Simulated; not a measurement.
A relaxation computed with an electronic-structure code, from input to last step.

```yaml
crystal:
  lattice:
    - [-5.657304535, 4.9807515911, 0.0]
    - [5.657304535, 4.9807515911, 0.0]
    - [0.0, 0.0, -7.5401868791]
  atoms:
    - { symbol: Zr, position: [0.6473771483, 0.6471553219, 0.3789976665] }
    - { symbol: Zr, position: [0.6427732484, 0.6427547731, 0.8785385685] }
    - { symbol: Zr, position: [0.9759043431, 0.3170325736, 0.3691688333] }
    - { symbol: Zr, position: [0.9792888264, 0.3097480922, 0.8762600672] }
    - { symbol: Si, position: [0.3062713867, 0.9788848961, 0.3778533124] }
    - { symbol: Zr, position: [0.3109569023, 0.9783475882, 0.872810675] }
    - { symbol: Zr, position: [0.3539962955, 0.3480504965, 0.1255624983] }
    - { symbol: Zr, position: [0.3526684969, 0.3554557789, 0.6248057849] }
    - { symbol: Zr, position: [0.6878404342, 0.0212033282, 0.1237102728] }
    - { symbol: Zr, position: [0.6903618445, 0.0184871499, 0.6274246727] }
    - { symbol: Zr, position: [0.0195102676, 0.6841215023, 0.1230103253] }
    - { symbol: Zr, position: [0.0183605211, 0.6863701429, 0.6210808843] }
    - { symbol: Si, position: [0.9219861573, 0.9157082142, 0.3754654919] }
    - { symbol: Si, position: [0.9167753433, 0.9254793055, 0.8738992612] }
    - { symbol: Si, position: [0.252833638, 0.5872774493, 0.3779932771] }
    - { symbol: Si, position: [0.2534516273, 0.58761222, 0.8801151276] }
    - { symbol: Si, position: [0.5831375516, 0.2532576485, 0.3796541198] }
    - { symbol: Zr, position: [0.5902795431, 0.2540408449, 0.8759769166] }
    - { symbol: Si, position: [0.0747696603, 0.0791649146, 0.1258662933] }
    - { symbol: Si, position: [0.0723075, 0.0762171413, 0.6242368034] }
    - { symbol: Si, position: [0.4117346705, 0.7467107025, 0.1234421744] }
    - { symbol: Si, position: [0.4186928211, 0.7470547744, 0.6214589236] }
    - { symbol: Si, position: [0.7404620108, 0.4118950083, 0.1239200001] }
    - { symbol: Si, position: [0.7457725086, 0.4112614675, 0.6262463775] }
  symmetry: { detect: false }
basis:
  ecutwfc: 420
kpoints:
  mp_grid: { grid: [2, 2, 2], shift: [0.5, 0.5, 0.5] }
hamiltonian:
  xc: pbe
scf:
  occupations: { method: gaussian, width: 0.1 }
  lower_state_search: "off"
output:
  forces: true
  stress: true
  eigenvalues: true
relax:
  adjacent_minimum: "off"
  f_tol: 0.04
  max_steps: 50
  cell: { stress_tol: 0.3 }
```

```bash
dft run input.yaml --threads 4 --pin off --max-ram 9216MiB --backend cpu --events-out ev --progress --plain --runs-dir out
```

Theory: DFT PBE, scalar-relativistic, plane waves, PAW.

Of 11 frames 8 are shown, positions in Å and forces in eV/Å; the SCF threshold varies from step to step. Steps run on the plane waves of an earlier cell, with a Pulay correction in the pressure. The basis is chosen afresh for the last frame, the zero of the energies, and at times for earlier ones too; energy and pressure can step there, also at an unchanged geometry. Where two frames share a geometry here, they differ by under 2 meV/atom and 0.3 GPa.

```xyz
24
Lattice="-5.6573 4.9808 0.0000 5.6573 4.9808 0.0000 0.0000 0.0000 -7.5402" Properties=species:S:1:pos:R:3:forces:R:3 pbc="T T T" step=1 free_energy_over_end_meV_per_atom=87.25 pressure_GPa=5.11
Zr   -0.0013    6.4477   -2.8577   -0.3908   -0.2073    0.4543
Zr   -0.0001    6.4029   -6.6243    0.2004    0.5571    0.2827
Zr   -3.7274    6.4398   -2.7836   -0.0975   -0.1197   -0.4701
Zr   -3.7878    6.4204   -6.6072    0.0538    0.4714    0.1001
Si    3.8052    6.4010   -2.8491   -0.0226    0.5809   -0.0081
Zr    3.7756    6.4217   -6.5812    0.0192   -1.5168   -0.0081
Zr   -0.0336    3.4967   -0.9468    0.7856    0.1580   -1.1200
Zr    0.0158    3.5270   -4.7112    0.4829   -0.1219    0.7846
Zr   -3.7714    3.5316   -0.9328   -0.3117   -0.1273   -1.3941
Zr   -3.8010    3.5306   -4.7309   -0.1477   -0.0180    1.4116
Zr    3.7599    3.5046   -0.9275    0.2532    0.9018   -0.1906
Zr    3.7791    3.5101   -4.6831   -0.1102    0.9879   -0.4252
Si   -0.0355    9.1531   -2.8311    0.6393   -0.0510    0.2336
Si    0.0492    9.1758   -6.5894   -0.2983   -0.0335   -0.2106
Si    1.8921    4.1844   -2.8501   -0.3932   -0.0347    0.3949
Si    1.8904    4.1891   -6.6362   -0.3936    0.2441    0.5406
Si   -1.8662    4.1659   -2.8627   -0.2738    0.4445    0.1420
Zr   -1.9022    4.2054   -6.6050    0.0617   -2.5024    0.4108
Si    0.0249    0.7667   -0.9491   -0.5294   -0.4626   -0.1138
Si    0.0221    0.7398   -4.7069   -0.2453    0.0344    0.3127
Si    1.8951    5.7699   -0.9308    0.2152   -0.5551   -0.5719
Si    1.8576    5.8063   -4.6859    0.5676   -0.8724   -0.1900
Si   -1.8588    5.7396   -0.9344   -0.0970    1.2092   -1.9299
Si   -1.8924    5.7629   -4.7220    0.0321    1.0333    1.5646
24
Lattice="-5.7337 5.0606 -0.0019 5.7303 5.0568 -0.0010 -0.0006 0.0022 -7.6676" Properties=species:S:1:pos:R:3:forces:R:3 pbc="T T T" step=2 free_energy_over_end_meV_per_atom=34.47 pressure_GPa=-1.36
Zr   -0.0234    6.5284   -2.8673    0.1080    0.2181   -0.0925
Zr    0.0136    6.5529   -6.7141    0.0207   -0.2399    0.0344
Zr   -3.8057    6.5320   -2.8803   -0.0489    0.2031    0.0767
Zr   -3.8378    6.5643   -6.7101    0.0180   -0.3111   -0.0478
Si    3.8527    6.5669   -2.8998    0.0056    0.5999   -0.0067
Zr    3.8215    6.3248   -6.6964    0.0416    0.2052   -0.0397
Zr    0.0377    3.5659   -1.0894   -0.1198    0.0053    0.1776
Zr    0.0563    3.5687   -4.6929   -0.1194   -0.0012   -0.0731
Zr   -3.8532    3.5692   -1.0931    0.0299    0.0082    0.1725
Zr   -3.8732    3.5763   -4.6677    0.0534   -0.0311   -0.1638
Zr    3.8284    3.6691   -0.9581   -0.0409   -0.1889   -0.0626
Zr    3.8172    3.6844   -4.8004    0.0042   -0.2046    0.1103
Si   -0.0071    9.2991   -2.8751   -0.0830   -0.2084    0.0207
Si    0.0523    9.3320   -6.7059    0.5551   -0.0988   -0.0991
Si    1.9033    4.2392   -2.8796    0.1491   -0.1509    0.0347
Si    1.8668    4.2767   -6.7305   -0.5810   -0.0220    0.1753
Si   -1.9102    4.2855   -2.9043    0.0646    0.1283    0.1078
Zr   -1.9235    4.1589   -6.7085    0.0157   -0.8397    0.0169
Si   -0.0089    0.7418   -0.9755    0.0869    0.1235    0.0000
Si    0.0043    0.7349   -4.7672    0.0341    0.2345   -0.0359
Si    1.9280    5.8075   -0.9764   -0.0688    0.0990   -0.1140
Si    1.9178    5.8279   -4.7530   -0.0544   -0.0583   -0.1164
Si   -1.8989    5.8789   -1.0118   -0.1153    0.2689    0.1930
Si   -1.9153    5.9013   -4.7453    0.0448    0.2608   -0.2683
24
Lattice="-5.6357 5.0438 -0.0015 5.6407 5.0495 -0.0016 0.0001 0.0023 -7.6918" Properties=species:S:1:pos:R:3:forces:R:3 pbc="T T T" step=4 free_energy_over_end_meV_per_atom=13.38 pressure_GPa=0.29
Zr   -0.0119    6.5276   -2.8852    0.0433   -0.0566   -0.0085
Zr    0.0267    6.5096   -6.7325   -0.0120    0.0147   -0.0069
Zr   -3.7415    6.5270   -2.8865   -0.0359   -0.0651    0.0105
Zr   -3.7741    6.5109   -6.7361    0.0032    0.0135    0.0058
Si    3.7985    6.9537   -2.9223   -0.0102    0.4983    0.0082
Zr    3.7652    6.2632   -6.7317    0.0013   -0.1553    0.0016
Zr    0.0234    3.5424   -1.1024   -0.0988   -0.0589   -0.0686
Zr    0.0323    3.5436   -4.6723   -0.0947   -0.0363    0.0500
Zr   -3.7743    3.5384   -1.1097    0.1038   -0.0690   -0.0611
Zr   -3.7827    3.5407   -4.6636    0.1117   -0.0599    0.0395
Zr    3.7642    3.6210   -0.9238   -0.0015   -0.0738    0.0390
Zr    3.7635    3.6292   -4.8484    0.0000   -0.0771   -0.0249
Si   -0.0308    9.2687   -2.8863   -0.1838    0.1032    0.0071
Si    0.1516    9.2888   -6.7354    0.1308   -0.0672   -0.0070
Si    1.9148    4.2193   -2.8841    0.2011    0.1331   -0.0020
Si    1.7434    4.2483   -6.7366   -0.1220   -0.0589    0.0333
Si   -1.8726    4.3572   -2.8935    0.0112    0.3477    0.0254
Zr   -1.8845    4.0321   -6.7290    0.0006   -0.0478   -0.0074
Si   -0.0168    0.7314   -0.9911   -0.0894   -0.0421   -0.0438
Si   -0.0094    0.7327   -4.7806   -0.1117   -0.0329    0.0313
Si    1.9065    5.7799   -0.9959    0.0779   -0.0411   -0.0490
Si    1.9057    5.7856   -4.7732    0.0779   -0.0705    0.0141
Si   -1.8720    5.8675   -0.9631   -0.0105   -0.0315    0.0422
Si   -1.8747    5.8808   -4.8126    0.0077   -0.0666   -0.0289
24
Lattice="-5.5791 5.0647 -0.0005 5.5871 5.0739 -0.0006 0.0001 0.0008 -7.7190" Properties=species:S:1:pos:R:3:forces:R:3 pbc="T T T" step=5 free_energy_over_end_meV_per_atom=5.67 pressure_GPa=0.46
Zr    0.0027    6.5663   -2.8954    0.0556   -0.1430    0.0006
Zr    0.0353    6.5304   -6.7543    0.0338    0.0408   -0.0126
Zr   -3.7154    6.5645   -2.8943   -0.0604   -0.1427   -0.0121
Zr   -3.7446    6.5293   -6.7574   -0.0379    0.0507    0.0091
Si    3.7593    7.1851   -2.9281   -0.0089    0.1966    0.0421
Zr    3.7305    6.2588   -6.7565   -0.0095   -0.1755    0.0073
Zr    0.0131    3.5440   -1.1329   -0.1012   -0.0377   -0.0687
Zr    0.0198    3.5464   -4.6619   -0.0902   -0.0186    0.0609
Zr   -3.7230    3.5370   -1.1390    0.1247   -0.0550   -0.0868
Zr   -3.7278    3.5390   -4.6557    0.1091   -0.0408    0.0737
Zr    3.7283    3.6060   -0.9046    0.0053    0.0608    0.0464
Zr    3.7283    3.6089   -4.8855    0.0088    0.0662   -0.0558
Si   -0.0574    9.3179   -2.8960   -0.1572    0.0542    0.0018
Si    0.1954    9.3107   -6.7593    0.0067   -0.0479    0.0160
Si    1.9316    4.2485   -2.8936    0.1576    0.0665   -0.0116
Si    1.6857    4.2485   -6.7578    0.0092   -0.0575    0.0081
Si   -1.8512    4.4623   -2.8985   -0.0122    0.4733    0.0157
Zr   -1.8634    4.0148   -6.7543   -0.0047    0.0892   -0.0113
Si   -0.0361    0.7203   -1.0060   -0.0495   -0.0713    0.0331
Si   -0.0324    0.7222   -4.7864   -0.0631   -0.0796   -0.0401
Si    1.9064    5.7906   -1.0085    0.0408   -0.0604    0.0463
Si    1.9083    5.7917   -4.7822    0.0354   -0.0585   -0.0502
Si   -1.8546    5.8884   -0.9492    0.0132   -0.0577    0.0339
Si   -1.8533    5.8916   -4.8419   -0.0056   -0.0525   -0.0456
24
Lattice="-5.4632 5.0722 0.0048 5.5325 5.1509 0.0041 0.0005 -0.0068 -7.8094" Properties=species:S:1:pos:R:3:forces:R:3 pbc="T T T" step=7 free_energy_over_end_meV_per_atom=0.62 pressure_GPa=0.04
Zr    0.0703    6.6094   -2.9301   -0.0632   -0.0463    0.0362
Zr    0.0790    6.5807   -6.8324    0.0325   -0.0606    0.0153
Zr   -3.6864    6.5903   -2.9289   -0.2136    0.0872    0.0149
Zr   -3.6834    6.5650   -6.8342    0.0084    0.0495    0.0165
Si    3.8817    7.4382   -2.9102   -0.0153   -0.0537   -0.0267
Zr    3.7046    6.2915   -6.8326    0.1199   -0.0350    0.0004
Zr    0.0240    3.6050   -1.1361    0.0154   -0.0624   -0.0870
Zr    0.0239    3.5939   -4.7129    0.0082   -0.0397    0.0715
Zr   -3.6140    3.5144   -1.2203   -0.0906   -0.0417    0.0249
Zr   -3.6147    3.5005   -4.6291   -0.0642    0.0007   -0.0379
Zr    3.7037    3.6386   -0.8749   -0.0257    0.0153   -0.0179
Zr    3.7047    3.6350   -4.9769   -0.0269    0.0063   -0.0303
Si   -0.0564    9.3842   -2.9214   -0.0189    0.0445   -0.0143
Si    0.3355    9.3449   -6.8289   -0.0296   -0.0819    0.0135
Si    1.9690    4.2928   -2.9264   -0.0327    0.0218   -0.0056
Si    1.6756    4.2687   -6.8307    0.0137    0.0188   -0.0005
Si   -1.7932    4.6245   -2.9279    0.1813   -0.0395    0.0066
Zr   -1.9166    4.0180   -6.8273    0.0891    0.0723   -0.0202
Si   -0.0619    0.6941   -1.0141    0.0398    0.0345   -0.0039
Si   -0.0539    0.6811   -4.8575    0.0182    0.0656    0.0395
Si    1.9120    5.8140   -1.0039   -0.0002    0.0332   -0.0184
Si    1.9108    5.8073   -4.8541    0.0085    0.0244    0.0412
Si   -1.7965    5.9268   -0.9340    0.0252   -0.0086   -0.0124
Si   -1.7959    5.9253   -4.9191    0.0207   -0.0045   -0.0051
24
Lattice="-5.4733 5.0784 -0.0031 5.5211 5.1327 -0.0034 0.0002 0.0049 -7.8198" Properties=species:S:1:pos:R:3:forces:R:3 pbc="T T T" step=8 free_energy_over_end_meV_per_atom=0.40 pressure_GPa=-0.02
Zr    0.0606    6.6083   -2.9346   -0.0147    0.0070   -0.0332
Zr    0.0679    6.5629   -6.8446    0.0047    0.1052   -0.0310
Zr   -3.7115    6.6087   -2.9354    0.0538   -0.0817   -0.0256
Zr   -3.6904    6.5671   -6.8428   -0.0179    0.0360   -0.0347
Si    3.8067    7.4106   -2.9417    0.0149    0.1199   -0.0063
Zr    3.7056    6.2763   -6.8478   -0.0537    0.0492   -0.0018
Zr    0.0223    3.5819   -1.1762   -0.0643    0.0433    0.0709
Zr    0.0207    3.5866   -4.7035   -0.0559    0.0264   -0.0311
Zr   -3.6319    3.5269   -1.2154    0.0441   -0.0067   -0.0226
Zr   -3.6287    3.5315   -4.6647    0.0200   -0.0194    0.0626
Zr    3.6883    3.6321   -0.8915    0.0241   -0.0231    0.0650
Zr    3.6885    3.6331   -4.9927    0.0232   -0.0129    0.0145
Si   -0.0763    9.3856   -2.9439    0.0097   -0.0053    0.0096
Si    0.2991    9.3284   -6.8517   -0.0277    0.0350   -0.0016
Si    1.9675    4.3042   -2.9402   -0.0181   -0.0024    0.0078
Si    1.6532    4.2614   -6.8483    0.0083    0.0083   -0.0076
Si   -1.8026    4.6289   -2.9366    0.0131   -0.1280    0.0009
Zr   -1.8720    4.0324   -6.8491    0.0418   -0.0683   -0.0036
Si   -0.0497    0.6925   -1.0107   -0.0117   -0.0127    0.0332
Si   -0.0528    0.6967   -4.8559   -0.0012   -0.0192   -0.0443
Si    1.9065    5.8131   -1.0123    0.0044   -0.0244    0.0187
Si    1.9079    5.8151   -4.8628   -0.0039   -0.0143   -0.0211
Si   -1.8098    5.9274   -0.9463    0.0094   -0.0007   -0.0015
Si   -1.8075    5.9290   -4.9250   -0.0022   -0.0111   -0.0170
24
Lattice="-5.4573 5.0709 -0.0001 5.5211 5.1434 -0.0001 0.0000 0.0002 -7.8264" Properties=species:S:1:pos:R:3:forces:R:3 pbc="T T T" step=10 free_energy_over_end_meV_per_atom=0.16 pressure_GPa=0.00
Zr    0.0638    6.6075   -2.9374   -0.0063   -0.0037   -0.0006
Zr    0.0750    6.5739   -6.8505    0.0035   -0.0011   -0.0021
Zr   -3.7022    6.5941   -2.9381    0.0038   -0.0002    0.0052
Zr   -3.6781    6.5677   -6.8499   -0.0107    0.0012   -0.0045
Si    3.8498    7.4220   -2.9379   -0.0037    0.0014    0.0010
Zr    3.7024    6.2862   -6.8506   -0.0017    0.0035   -0.0017
Zr    0.0269    3.5912   -1.1611   -0.0022   -0.0017   -0.0005
Zr    0.0265    3.5920   -4.7138    0.0001   -0.0065   -0.0005
Zr   -3.6157    3.5152   -1.2207    0.0056   -0.0024   -0.0071
Zr   -3.6153    3.5158   -4.6547    0.0007   -0.0048    0.0090
Zr    3.6915    3.6355   -0.8800    0.0012   -0.0029   -0.0004
Zr    3.6914    3.6352   -4.9948    0.0010   -0.0009    0.0009
Si   -0.0653    9.3860   -2.9375   -0.0023    0.0004   -0.0014
Si    0.3206    9.3339   -6.8509   -0.0013   -0.0008    0.0011
Si    1.9671    4.3011   -2.9374   -0.0033   -0.0013   -0.0009
Si    1.6618    4.2703   -6.8506    0.0014   -0.0001   -0.0011
Si   -1.7870    4.6180   -2.9373    0.0013   -0.0013    0.0010
Zr   -1.8783    4.0240   -6.8512    0.0020    0.0067    0.0030
Si   -0.0541    0.6908   -1.0086    0.0020    0.0048    0.0021
Si   -0.0553    0.6910   -4.8657    0.0064    0.0043   -0.0024
Si    1.9099    5.8145   -1.0107   -0.0022    0.0009    0.0044
Si    1.9096    5.8146   -4.8643   -0.0003    0.0010   -0.0027
Si   -1.7975    5.9215   -0.9456    0.0019    0.0016   -0.0018
Si   -1.7974    5.9210   -4.9292    0.0033    0.0017   -0.0001
24
Lattice="-5.4573 5.0709 -0.0001 5.5211 5.1434 -0.0001 0.0000 0.0002 -7.8264" Properties=species:S:1:pos:R:3:forces:R:3 pbc="T T T" step=11 free_energy_over_end_meV_per_atom=0.00 pressure_GPa=0.00
Zr    0.0638    6.6075   -2.9374   -0.0063   -0.0036   -0.0006
Zr    0.0750    6.5739   -6.8505    0.0035   -0.0012   -0.0021
Zr   -3.7022    6.5941   -2.9381    0.0038   -0.0002    0.0052
Zr   -3.6781    6.5677   -6.8499   -0.0107    0.0013   -0.0045
Si    3.8498    7.4220   -2.9379   -0.0036    0.0016    0.0010
Zr    3.7024    6.2862   -6.8506   -0.0017    0.0035   -0.0017
Zr    0.0269    3.5912   -1.1611   -0.0022   -0.0017   -0.0006
Zr    0.0265    3.5920   -4.7138    0.0001   -0.0065   -0.0004
Zr   -3.6157    3.5152   -1.2207    0.0056   -0.0024   -0.0072
Zr   -3.6153    3.5158   -4.6547    0.0007   -0.0048    0.0091
Zr    3.6915    3.6355   -0.8800    0.0012   -0.0028   -0.0003
Zr    3.6914    3.6352   -4.9948    0.0010   -0.0008    0.0009
Si   -0.0653    9.3860   -2.9375   -0.0022    0.0008   -0.0014
Si    0.3206    9.3339   -6.8509   -0.0013   -0.0008    0.0010
Si    1.9671    4.3011   -2.9374   -0.0034   -0.0010   -0.0009
Si    1.6618    4.2703   -6.8506    0.0014   -0.0001   -0.0011
Si   -1.7870    4.6180   -2.9373    0.0014   -0.0010    0.0010
Zr   -1.8783    4.0240   -6.8512    0.0019    0.0065    0.0030
Si   -0.0541    0.6908   -1.0086    0.0019    0.0047    0.0019
Si   -0.0553    0.6910   -4.8657    0.0064    0.0042   -0.0023
Si    1.9099    5.8145   -1.0107   -0.0022    0.0007    0.0043
Si    1.9096    5.8146   -4.8643   -0.0004    0.0008   -0.0026
Si   -1.7975    5.9215   -0.9456    0.0019    0.0013   -0.0022
Si   -1.7974    5.9210   -4.9292    0.0032    0.0014    0.0003
```

Time: 93 s on 4 threads of Arm Neoverse V2, with other jobs on the host, peak memory 1.2 GiB.

The k mesh is coarse.